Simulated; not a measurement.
**Magnetic orders of Ta₂Co**

All numbers below come from DFT r2SCAN, scalar-relativistic, plane waves, PAW.

```
Ta Co
1.0
    -3.04214    3.04214    2.48276
     3.04214   -3.04214    2.48276
     3.04214    3.04214   -2.48276
Ta Co
4 2
Direct
  0.16135 0.66135 0.82271
  0.66135 0.83865 0.50000
  0.33865 0.16135 0.50000
  0.83865 0.33865 0.17729
  0.75000 0.75000 0.00000
  0.25000 0.25000 0.00000
```

```json
{
 "plane-wave cutoff": "500 eV",
 "Γ-centred k-mesh": "10×10×10",
 "occupation rule": "Gaussian smearing, 0.1 eV",
 "list of starting moments (μB, in atom order)": "0 0 0 0 4.5 4.5",
 "check for lower electronic states after the SCF": "off"
}
```

All runs keep this geometry, which isn't relaxed for the lowest state (largest force there 0.016 eV/Å, pressure -0.4 GPa) and needn't be a stable compound; relaxing each order can shift differences of a few meV. Site moments are spin moments in atom-centred spheres that scale with the neighbour distance. The states are those that the runs reached from these starts; a lower one can exist. No antiferromagnetic start is among these.

Q: Starts tried: no spin; large parallel starting moments. Which state comes out lowest, and what are the moments?

A: All starts lose their moments; the cell is non-magnetic at this level.

```tsv
start	ends	energy above lowest (meV/atom)	site moments (μB)	gap on mesh (eV)	P (GPa)
no spin	non-magnetic	0.00	none over 0.05	metal	-0.4
large parallel starting moments	non-magnetic	0.00	none over 0.05	metal	-0.4
```

Cost: 2 runs of about 6.9 core-minutes in all, on Arm Neoverse V2 (shared hosts).